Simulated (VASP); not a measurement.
# InAs (P6_3mc) in VASP: notebook

The runs below take InAs through single point, relaxation of cell and atoms, with PBE, RPBE, revPBE.

Everything below comes from runs of VASP 6.6.1. Logs are shortened: lines on timing, memory, paths and dates and some standing lists are left out, and cuts for length are marked.

**1. The structure**

Symmetry: P6_3mc, No. 186, hexagonal system. Conventional cell: a = 4.311 Å, b = 4.311 Å, c = 7.089 Å, α = 90.00°, β = 90.00°, γ = 120.00°. In (site symmetry 3m) is surrounded by 4 As at 2.64 to 2.65 Å. As (site symmetry 3m) is surrounded by 4 In at 2.64 to 2.65 Å.

Measurements of this composition are mostly on another form, of space group No. 216.

**2. Single point, PBE**

INCAR reads:

```
PREC     = Accurate       # precision mode
ENCUT    = 520            # plane-wave cutoff, eV
EDIFF    = 1E-6           # SCF threshold, eV
ISMEAR   = 0              # smearing method
SIGMA    = 0.03           # smearing width, eV
LREAL    = F              # projectors in reciprocal space
LASPH    = T              # aspherical terms in the spheres
NELM     = 60             # most SCF steps
ALGO     = Normal         # electronic algorithm
ISIF     = 2              # what is computed and relaxed
LWAVE    = F              # write WAVECAR
LCHARG   = F              # write CHGCAR
GGA      = PE             # functional
NBANDS   = 26             # bands
```

KPOINTS reads:

```
Automatic mesh
0
Gamma
  7 7 4
```

POSCAR reads:

```
InAs
1.0
    4.3113997005      0.0000000000      0.0000000000
   -2.1556998503      3.7337816665      0.0000000000
    0.0000000000      0.0000000000      7.0887855800
In As
2 2
Direct
    0.3333333333      0.6666666667      0.0005881400
    0.6666666667      0.3333333333      0.5005881400
    0.3333333333      0.6666666667      0.3749118600
    0.6666666667      0.3333333333      0.8749118600
```

Potentials or basis: VASP PAW PBE potentials, release 64 (In_d, As).

Command:

```
$ cat potpaw_PBE.64/In_d/POTCAR potpaw_PBE.64/As/POTCAR > POTCAR
$ mpirun -np 1 vasp_std > vasp.out
```

OUTCAR:

```text
PREC = Accurate
   ENCUT = 520
   EDIFF = 1E-6
   ISMEAR = 0
   LREAL = F
   LASPH = T
   NELM = 60
   ISIF = 2
   GGA = PE

 ion  position               nearest neighbor table
   1  0.333  0.667  0.001-   4 2.64   4 2.64   4 2.64   3 2.65
   2  0.667  0.333  0.501-   3 2.64   3 2.64   3 2.64   4 2.65
   3  0.333  0.667  0.375-   2 2.64   2 2.64   2 2.64   1 2.65
   4  0.667  0.333  0.875-   1 2.64   1 2.64   1 2.64   2 2.65

  LATTYP: Found a hexagonal cell.
 ALAT       =     4.3113997005
 C/A-ratio  =     1.6441958697

  Lattice vectors:

 A1 = (   4.3113997005,   0.0000000000,   0.0000000000)
 A2 = (  -2.1556998503,   3.7337816665,   0.0000000000)
 A3 = (   0.0000000000,   0.0000000000,   7.0887855800)

Analysis of symmetry for initial positions (statically):
=====================================================================
 Subroutine PRICEL returns:
 Original cell was already a primitive cell.

 Routine SETGRP: Setting up the symmetry group for a
 hexagonal supercell.

 Subroutine GETGRP returns: Found 12 space group operations
 (whereof  6 operations were pure point group operations)
 out of a pool of 24 trial point group operations.

The static configuration has the point symmetry C_3v.
 The point group associated with its full space group is C_6v.

Analysis of symmetry for dynamics (positions and initial velocities):
=====================================================================
 Subroutine PRICEL returns:
 Original cell was already a primitive cell.

 Routine SETGRP: Setting up the symmetry group for a
 hexagonal supercell.

 Subroutine GETGRP returns: Found 12 space group operations
 (whereof  6 operations were pure point group operations)
 out of a pool of 24 trial point group operations.

The dynamic configuration has the point symmetry C_3v.
 The point group associated with its full space group is C_6v.

 Subroutine INISYM returns: Found 12 space group operations
 (whereof  6 operations are pure point group operations),
 and found     1 'primitive' translations

----------------------------------------------------------------------------------------

                                     Primitive cell

  volume of cell :     114.1140

  direct lattice vectors                    reciprocal lattice vectors
     4.311399700  0.000000000  0.000000000     0.231943236  0.133912490  0.000000000
    -2.155699850  3.733781667  0.000000000     0.000000000  0.267824980  0.000000000
     0.000000000  0.000000000  7.088785580     0.000000000  0.000000000  0.141067887

  length of vectors
     4.311399700  4.311399701  7.088785580     0.267824980  0.267824980  0.141067887

  position of ions in fractional coordinates (direct lattice)
     0.333333333  0.666666667  0.000588140
     0.666666667  0.333333333  0.500588140
     0.333333333  0.666666667  0.374911860
     0.666666667  0.333333333  0.874911860

  ion indices of the primitive-cell ions
   primitive index   ion index
                 1           1
                 2           2
                 3           3
                 4           4

----------------------------------------------------------------------------------------

 KPOINTS: Automatic mesh

Automatic generation of k-mesh.
 Grid dimensions read from file:
 generate k-points for:    7    7    4

 Generating k-lattice:

  Cartesian coordinates                     Fractional coordinates (reciprocal lattice)
     0.033134748  0.019130356  0.000000000     0.142857143 -0.000000000  0.000000000
     0.000000000  0.038260711  0.000000000     0.000000000  0.142857143  0.000000000
     0.000000000  0.000000000  0.035266972     0.000000000  0.000000000  0.250000000

  Length of vectors
     0.038260711  0.038260711  0.035266972

  Shift w.r.t. Gamma in fractional coordinates (k-lattice)
     0.000000000  0.000000000  0.000000000

 Subroutine IBZKPT returns following result:
 ===========================================

 Found     24 irreducible k-points:

 Following reciprocal coordinates:
            Coordinates               Weight
  0.000000  0.000000  0.000000      1.000000
  0.142857 -0.000000  0.000000      6.000000
  0.285714 -0.000000  0.000000      6.000000
  0.428571  0.000000  0.000000      6.000000
  0.142857  0.142857  0.000000      6.000000
  0.285714  0.142857  0.000000     12.000000
[... 16 lines left out ...]
  0.428571  0.142857  0.500000      6.000000
  0.285714  0.285714  0.500000      6.000000
   k-points           NKPTS =     24   k-points in BZ     NKDIM =     24   number of bands    NBANDS=     26
   number of dos      NEDOS =    301   number of ions     NIONS =      4
   total plane-waves  NPLWV =  55296
   dimension x,y,z NGX =    32 NGY =   32 NGZ =   54
   dimension x,y,z NGXF=    64 NGYF=   64 NGZF=  108
   ions per type =               2   2
   NGX,Y,Z   is equivalent  to a cutoff of  12.34, 12.34, 12.66 a.u.
   NGXF,Y,Z  is equivalent  to a cutoff of  24.68, 24.68, 25.33 a.u.
 SYSTEM =  unknown system
   PREC   = accura    normal or accurate (medium, high low for compatibility)
   ISTART =      0    job   : 0-new  1-cont  2-samecut
   ICHARG =      2    charge: 1-file 2-atom 10-const
   ISPIN  =      1    spin polarized calculation?
   LNONCOLLINEAR =      F non collinear calculations
   LSORBIT =      F    spin-orbit coupling
   LASPH  =      T    aspherical Exc in radial PAW
   ENCUT  =  520.0 eV  38.22 Ry    6.18 a.u.   8.02  8.02 13.18*2*pi/ulx,y,z
   NELM   =     60;   NELMIN=  2; NELMDL= -5     # of ELM steps
   EDIFF  = 0.1E-05   stopping-criterion for ELM
   LREAL  =      F    real-space projection
   EDIFFG = 0.1E-04   stopping-criterion for IOM
   NSW    =      0    number of steps for IOM
   IBRION =     -1    ionic relax: 0-MD 1-quasi-New 2-CG
   NFREE  =      0    steps in history (QN), initial steepest desc. (CG)
   ISIF   =      2    stress and relaxation
   ISYM   =      2    0-nonsym 1-usesym 2-fastsym
   POTIM  = 0.5000    time-step for ionic-motion
   TEBEG  =    0.0;   TEEND  =   0.0 temperature during run
   PSTRESS=    0.0 pullay stress
   NELECT =      36.0000    total number of electrons
   NUPDOWN=      -1.0000    fix difference up-down
   EMIN   =  10.00;   EMAX   =-10.00  energy-range for DOS
   EFERMI =   0.00;   METHOD = LEGACY
   ISMEAR =     0;   SIGMA  =   0.03  broadening in eV -4-tet -1-fermi 0-gaus
   EFERMI_NEDOS =   21; number of points for ismear=-14 and -15
   IALGO  =     38    algorithm
   IMIX   =      4    mixing-type and parameters
     AMIX     =   0.40;   BMIX     =  1.00
     AMIX_MAG =   1.60;   BMIX_MAG =  1.00
  volume/ion in A,a.u.               =      28.53       192.52
  Fermi-wavevector in a.u.,A,eV,Ry     =   1.114455  2.106015 16.898580  1.242011
  Thomas-Fermi vector in A             =   2.251050
   LORBIT       =      0    0 simple, 1 ext, 2 COOP (PROOUT), +10 PAW based schemes
   GGA     = PE    functional components
   LHFCALC =     F    Hartree Fock is set to
   AEXX    =    0.0000 exact exchange contribution
   IVDW    =     0    specifies the selected vdW correction
   LEPSILON=     F    determine dielectric tensor
   LRPA    =     F    only Hartree local field effects (RPA)
 non-spin polarized calculation
 Gauss-broadening in eV      SIGMA  =   0.03
  energy-cutoff  :      520.00
  volume of cell :      114.11
 maximum number of plane-waves:      3091
   NGX = 17   NGY = 17   NGZ = 27

 number of electron      36.0000008 magnetization

 Free energy of the ion-electron system (eV)
  ---------------------------------------------------
  ext. energy  EPLUGINS =         0.00000000
  ---------------------------------------------------
  free energy    TOTEN  =       -15.37082240 eV

  energy without entropy =      -15.37064969  energy(sigma->0) =      -15.37073604

 E-fermi :   4.2453     XC(G=0):  -8.9481

 val. band max:        4.2453017391   @ k =   0.0000   0.0000   0.0000
 cond. band min:       4.9154058508   @ k =   0.0000   0.0000   0.0000
 fundamental gap:      0.6701041117
 Fermi energy:         4.2453018313

 k-point     1 :       0.0000    0.0000    0.0000
  band No.  band energies     occupation
      1     -10.2476      2.00000
      2     -10.1395      2.00000
      3     -10.1354      2.00000
      4     -10.1354      2.00000
      5     -10.1177      2.00000
      6     -10.1177      2.00000
[... 18 lines left out ...]
     25       9.5126      0.00000
     26      11.3853      0.00000

 k-point     2 :       0.1429   -0.0000    0.0000
  band No.  band energies     occupation
      1     -10.2581      2.00000
      2     -10.1589      2.00000
      3     -10.1327      2.00000
      4     -10.1287      2.00000
      5     -10.1091      2.00000
      6     -10.1090      2.00000
[... 18 lines left out ...]
     25      10.1252      0.00000
     26      10.6951      0.00000

 k-point     3 :       0.2857   -0.0000    0.0000
  band No.  band energies     occupation
      1     -10.2802      2.00000
      2     -10.2081      2.00000
      3     -10.1201      2.00000
      4     -10.1164      2.00000
      5     -10.0907      2.00000
      6     -10.0893      2.00000
[... 18 lines left out ...]
     25      10.7364      0.00000
     26      10.9166      0.00000

 k-point     4 :       0.4286    0.0000    0.0000
  band No.  band energies     occupation
      1     -10.2957      2.00000
      2     -10.2467      2.00000
      3     -10.1114      2.00000
      4     -10.1098      2.00000
      5     -10.0774      2.00000
      6     -10.0736      2.00000
[... 18 lines left out ...]
     25      11.3598      0.00000
     26      12.4419      0.00000

 k-point     5 :       0.1429    0.1429    0.0000
  band No.  band energies     occupation
      1     -10.2730      2.00000
      2     -10.1942      2.00000
      3     -10.1224      2.00000
      4     -10.1206      2.00000
      5     -10.0964      2.00000
      6     -10.0958      2.00000
[... 18 lines left out ...]
     25      10.4681      0.00000
     26      11.1039      0.00000

 k-point     6 :       0.2857    0.1429    0.0000
  band No.  band energies     occupation
      1     -10.2877      2.00000
      2     -10.2366      2.00000
      3     -10.1151      2.00000
      4     -10.1087      2.00000
      5     -10.0832      2.00000
      6     -10.0810      2.00000
[... 427 lines left out ...]
 k-point    21 :       0.1429    0.1429    0.5000
  band No.  band energies     occupation
      1     -10.2345      2.00000
      2     -10.2345      2.00000
      3     -10.1127      2.00000
      4     -10.1127      2.00000
      5     -10.1045      2.00000
      6     -10.1045      2.00000
[... 18 lines left out ...]
     25      10.1291      0.00000
     26      10.1291      0.00000

 k-point    22 :       0.2857    0.1429    0.5000
  band No.  band energies     occupation
      1     -10.2612      2.00000
      2     -10.2612      2.00000
      3     -10.1019      2.00000
      4     -10.1019      2.00000
      5     -10.0941      2.00000
      6     -10.0941      2.00000
[... 18 lines left out ...]
     25      10.5500      0.00000
     26      10.5500      0.00000

 k-point    23 :       0.4286    0.1429    0.5000
  band No.  band energies     occupation
      1     -10.2726      2.00000
      2     -10.2726      2.00000
      3     -10.0964      2.00000
      4     -10.0964      2.00000
      5     -10.0920      2.00000
      6     -10.0920      2.00000
[... 18 lines left out ...]
     25      11.6709      0.00000
     26      11.6709      0.00000

 k-point    24 :       0.2857    0.2857    0.5000
  band No.  band energies     occupation
      1     -10.2707      2.00000
      2     -10.2707      2.00000
      3     -10.0964      2.00000
      4     -10.0964      2.00000
      5     -10.0915      2.00000
      6     -10.0915      2.00000
[... 18 lines left out ...]
     25      10.7002      0.00000
     26      10.7002      0.00000

------------------------ aborting loop because EDIFF is reached ----------------------------------------

  FORCE on cell =-STRESS in cart. coord.  units (eV):
  Direction    XX          YY          ZZ          XY          YZ          ZX
  --------------------------------------------------------------------------------------
  -------------------------------------------------------------------------------------
  Total        1.4512216      1.4512216      1.4017361     -0.0000000      0.0000000      0.0000000
  in kB       20.3753583     20.3753583     19.6805755     -0.0000000      0.0000000      0.0000000
  external PRESSURE =      20.1437641 kB  Pullay stress =       0.0000000 kB

 VOLUME and BASIS-vectors are now :
 -----------------------------------------------------------------------------
  energy-cutoff  :      520.00
  volume of cell :      114.11
      direct lattice vectors                 reciprocal lattice vectors
     4.311399700  0.000000000  0.000000000     0.231943236  0.133912490  0.000000000
    -2.155699850  3.733781667  0.000000000     0.000000000  0.267824980  0.000000000
     0.000000000  0.000000000  7.088785580     0.000000000  0.000000000  0.141067887

 POSITION                                       TOTAL-FORCE (eV/Angst)
 -----------------------------------------------------------------------------------
     -0.00000      2.48919      0.00417        -0.000000      0.000000      0.010254
      2.15570      1.24459      3.54856         0.000000     -0.000000      0.010254
     -0.00000      2.48919      2.65767         0.000000      0.000000     -0.010254
      2.15570      1.24459      6.20206        -0.000000      0.000000     -0.010254
 -----------------------------------------------------------------------------------
    total drift:                               -0.000000      0.000000      0.000391

  FREE ENERGIE OF THE ION-ELECTRON SYSTEM (eV)
  ---------------------------------------------------
  free  energy   TOTEN  =       -15.3708224003 eV

  energy  without entropy=      -15.3706496851  energy(sigma->0) =      -15.37073604
```

Run time: 50 s. Hardware: 1 thread of Intel Xeon Platinum 8375C at 2.90GHz (Ice Lake), shared host; peak memory 0.25 GiB.

Results:

```
Free energy            : -15.3708 eV
Pressure               : 2.0 GPa
Largest force          : 0.010 eV/Å
Band gap on the k mesh : none (metal or under the smearing width)
```

Forces on the atoms (eV/Å):
```
In   0.000  0.000  0.010
In   0.000  0.000  0.010
As   0.000  0.000 -0.010
As   0.000  0.000 -0.010
```

Levels at points of the mesh, in eV from the Fermi level:
```csv
k point,band 15,band 16,band 17,band 18,band 19,band 20,band 21,band 22
"(0.00, 0.00, 0.00)",-1.01,-0.35,-0.09,0.00,0.00,0.67,3.74,3.74
"(0.00, 0.00, 0.50)",-0.56,-0.56,-0.56,-0.56,1.21,1.21,4.37,4.37
```

Caveat: this crystal is a semiconductor, whose small gap the functional closes, so the metal is an error of the method.

**3. Single point, PBE**

INCAR reads:

```
PREC     = Accurate       # precision mode
ENCUT    = 520            # plane-wave cutoff, eV
EDIFF    = 1E-7           # SCF threshold, eV
ISMEAR   = 0              # smearing method
SIGMA    = 0.012          # smearing width, eV
LREAL    = F              # projectors in reciprocal space
LASPH    = T              # aspherical terms in the spheres
NELM     = 80             # most SCF steps
ALGO     = Normal         # electronic algorithm
ISIF     = 2              # what is computed and relaxed
LWAVE    = F              # write WAVECAR
LCHARG   = F              # write CHGCAR
GGA      = PE             # functional
```

KPOINTS is that of step 2.

POSCAR is that of step 2.

Potentials or basis: VASP PAW PBE potentials, release 64 (In_d, As).

Command:

```
$ cat potpaw_PBE.64/In_d/POTCAR potpaw_PBE.64/As/POTCAR > POTCAR
$ mpirun -np 1 vasp_std > vasp.out
```

Run time: 37 s. Hardware: 1 thread of Intel Xeon 6975P-C (Granite Rapids), shared host; peak memory 0.25 GiB.

Results (log left out):

* Free energy: -15.3707 eV
* Pressure: 2.0 GPa
* Largest force: 0.010 eV/Å
* Band gap on the k mesh: none (metal or under the smearing width)

Forces in eV/Å, atoms in the order of the input:
```
In   0.000  0.000  0.010
In   0.000  0.000  0.010
As   0.000  0.000 -0.010
As   0.000  0.000 -0.010
```

Levels at points of the mesh, in eV from the Fermi level:
```
           k point  band 14  band 15  band 16  band 17  band 18  band 19  band 20  band 21  band 22
(0.00, 0.00, 0.00)    -1.01    -1.01    -0.35    -0.09     0.00     0.00     0.67     3.74     3.74
(0.00, 0.00, 0.50)    -3.72    -0.56    -0.56    -0.56    -0.56     1.21     1.21     4.37     4.37
```

Caveat: this crystal is a semiconductor, whose small gap the functional closes, so the metal is an error of the method.

**4. Single point, PBE**

INCAR reads:

```
SYSTEM = InAs
ALGO = Normal
EDIFF = 1E-6
ENCUT = 520
GGA = PE
ISIF = 2
ISMEAR = 0
LASPH = .TRUE.
LCHARG = .FALSE.
LREAL = .FALSE.
LWAVE = .FALSE.
NBANDS = 26
NELM = 100
PREC = Accurate
SIGMA = 0.011
```

KPOINTS reads:

```
k-points
0
G
  7 7 4
  0 0 0
```

POSCAR is that of step 3.

Command:

```
$ cat potpaw_PBE.64/In_d/POTCAR potpaw_PBE.64/As/POTCAR > POTCAR
$ mpirun -np 1 vasp_std > vasp.out
```

Run time: 95 s. Hardware: 1 thread of Intel Xeon Platinum 8175M at 2.50GHz (Skylake/Cascade Lake), shared host; peak memory 0.25 GiB.

Results (log left out):

- Free energy: -15.3707 eV
- Pressure: 2.0 GPa
- Largest force: 0.010 eV/Å
- Band gap on the k mesh: none (metal or under the smearing width)

Forces on the atoms (eV/Å):
```
In   0.000  0.000  0.010
In   0.000  0.000  0.010
As   0.000  0.000 -0.010
As   0.000  0.000 -0.010
```

Levels at points of the mesh, in eV from the Fermi level:
| k point | band 16 | band 17 | band 18 | band 19 | band 20 | band 21 |
| --- | --- | --- | --- | --- | --- | --- |
| (0.00, 0.00, 0.00) | -0.35 | -0.09 | 0.00 | 0.00 | 0.67 | 3.74 |
| (0.00, 0.00, 0.50) | -0.56 | -0.56 | -0.56 | 1.21 | 1.21 | 4.37 |

Caveat: this crystal is a semiconductor, whose small gap the functional closes, so the metal is an error of the method.

(Part 1 of 2 ends here.)
